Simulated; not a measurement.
Something may be wrong with this calculation of GeAs.

The input input.yaml:

```yaml
crystal:
  lattice:
    - [-1.866595, 1.866595, 3.029037]
    - [1.866595, -1.866595, 3.029037]
    - [1.866595, 1.866595, -3.029037]
  atoms:
    - { symbol: As, position: [0.415946, 0.415946, 0.0] }
    - { symbol: Ge, position: [0.998054, 0.998054, 0.0] }
hamiltonian:
  xc: rpbe
  pseudopotentials: { kind: paw, core: large }
  hubbard: { sites: [{ species: As, l: p, u_eff: 40.0 }] }
kpoints:
  mp_grid: { grid: [10, 10, 10] }
scf:
  occupations: { method: tetrahedron }
  max_iter: 100
output:
  forces: true
  stress: true
```

Potentials or basis: built-in PAW large core.

Command:

```bash
$ dft run input.yaml --threads 1 --pin off --max-ram 2560MiB --backend cpu --events-out ev --progress --plain --runs-dir out
```

Output:

```text
Warning: output.forces, output.stress, relax.cell or npt_langevin: where a Kohn–Sham band that disperses or a degenerate level is filled in part under the method tetrahedron, the forces or the stress that this run publishes need not agree with its energy (scf.occupations.method in the input reference, under Limitations); prefer a smearing scheme for the forces or the stress
Warning: of As, Ge the run reads no dataset of the core that `hamiltonian.pseudopotentials.core` asks for: this build lists none beside the file that it uses, or the input names that file
Warning: RAYON_NUM_THREADS=1 ignored (pool sized by the plan → 1); use --threads N
As: projections on atomic orbitals take those of the free atom [Ar] 3d10 4s2 4p3, of charge +0.00 (hamiltonian.pseudopotentials.projection_atoms); the dataset's partial waves leave at most 1.7e-6 of an orbital's norm unspanned inside its sphere
Ge: projections on atomic orbitals take those of the free atom [Ar] 3d10 4s2 4p2, of charge +0.00 (hamiltonian.pseudopotentials.projection_atoms); the dataset's partial waves leave at most 1.2e-6 of an orbital's norm unspanned inside its sphere
Engine: dft, aarch64-unknown-linux-gnu
Pseudopotentials: kind: paw
Pseudopotential: As, paw, valence charge 15, recommended cutoff 420 eV (normal), As.paw
Pseudopotential: Ge, paw, valence charge 14, recommended cutoff 420 eV (normal), Ge.paw
Functional definition: RPBE
  parameter kappa = 0.804
  parameter beta = 0.06672455060314922
  exchange = rpbe_x(kappa = kappa, mu = beta*pi^2/3)
  correlation = pbe_c(beta = beta)
Crystal: 2 atoms, lattice volume = 42.215 Å³
[... 56 lines left out ...]
  E_xc         = -154.785852
  E_vxc        = -143.282467  (∫ρ·V_xc dr)
  E_hubbard    = 29.083357  (on-site DFT+U / exact-exchange correction)
  E_vhub       = 8.652408  (the Hubbard potential's part of the band-sum identity)
  E_paw        = -3862.767001  (= ΣΔE_a)
  E_vpaw       = -72.164334  (= ΣTr[D̂ρ^β])
  E_aug_tail   = 0.000282  (compensation charges beyond the density's cutoff)
  E_ewald      = -3077.858234
  E_core_change = -0.416062  (= ΣΔE_core)
  E_smearing   = -0.000000  (= −TS)
  E_closure    = 0.000000  (closes the sum)
  Σ components = -9131.944985   (vs F -9131.944985, Δ=0.00e0)
--- Forces (eV/Å), atoms counted from 1 ---
  atom   1  As    -0.00000000     0.00000000     0.10743698
  atom   2  Ge    -0.00000000     0.00000000    -0.10637317
  max |Σ_I F_I| component: 1.06e-3 eV/Å
--- Stress (GPa, compression-positive) ---
        6.527021       0.000000      -0.000000
        0.000000       6.527021       0.000000
       -0.000000      -0.000000       6.895385
  P = ⅓ Tr σ = 6.6498 GPa (66.498 kbar)
[... 5 lines left out ...]
Occupation matrices written to <dir>
```

Problem. Diagnose the run.

Solution. The run converged. The input holds a flaw that was put in on purpose: an enormous or negative U (hamiltonian.hubbard = {"sites": [{"species": "As", "l": "p", "u_eff": 40.0}]}). The program doesn't stop on it, so the numbers can't be trusted though the run ends normally.

The RPBE single point behind this (2 atoms in its input) took 22 s on one thread of Arm Neoverse V1, with a peak memory of 0.39 GiB. The host was shared, so the time is rough. The program was a development build.
